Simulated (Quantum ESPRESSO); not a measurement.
**TiRh in Quantum ESPRESSO: the effect of strain**

The system is TiRh.

```
CELL_PARAMETERS angstrom
2.99059 0.00000 0.00000
0.00000 2.99059 0.00000
0.00000 0.00000 3.11520
ATOMIC_POSITIONS crystal
Rh 0.00000 0.00000 0.00000
Ti 0.50000 0.50000 0.50000
```

The cell comes from a database or a generator and needn't be the stable form of this composition.

Alike in all runs:

| Item | Value |
| --- | --- |
| Program | Quantum ESPRESSO 7.5 |
| Task | relaxation of the atoms |
| Functional | PBEsol |
| Potentials or basis | GBRV 1.5 PBEsol |
| Cutoff | 612 eV |
| Density cutoff | 4898 eV |
| k mesh | 9 × 9 × 9 |
| Occupations | fermi-dirac, width 0.05 eV |
| Spin | no spin polarisation |
| Kind of strain | biaxial_xy |
| Mixing beta | 0.5 |
| Most SCF iterations | 120 |
| SCF threshold | 4e-10 Ry |
| Most ionic steps | 40 |
| Forc conv thr | 0.0004 Ry/bohr |
| Etot conv thr | 1e-05 Ry |

Each run relaxes the cell or the atoms first.

```csv
strain,pressure (GPa)
-0.04,8.8
-0.02,-0.4
-0.01,-4.4
0,?
0.01,-11.3
0.02,-14.2
0.04,-19.3
```

Q: What does the run with strain 0 give?

A: Pressure -8.0 GPa.

Worked out: A parabola through the other rows of the pressure, of slope -350 GPa per unit of strain there, gives -8.0 GPa, against the run's -8.0.

Caveats: the relaxation stopped at its first step, so nothing moved.

Timing: 7 timed runs behind this (PBEsol relaxation; inputs of 2 atoms) needed 12 to 27 s of wall time each (median 19 s), on 2 MPI ranks of Arm Neoverse V2. Launch command: `OMP_NUM_THREADS=1 mpirun -n 2 pw.x -nk 2 -in pw.in > pw.out`. The hosts were shared with other jobs.
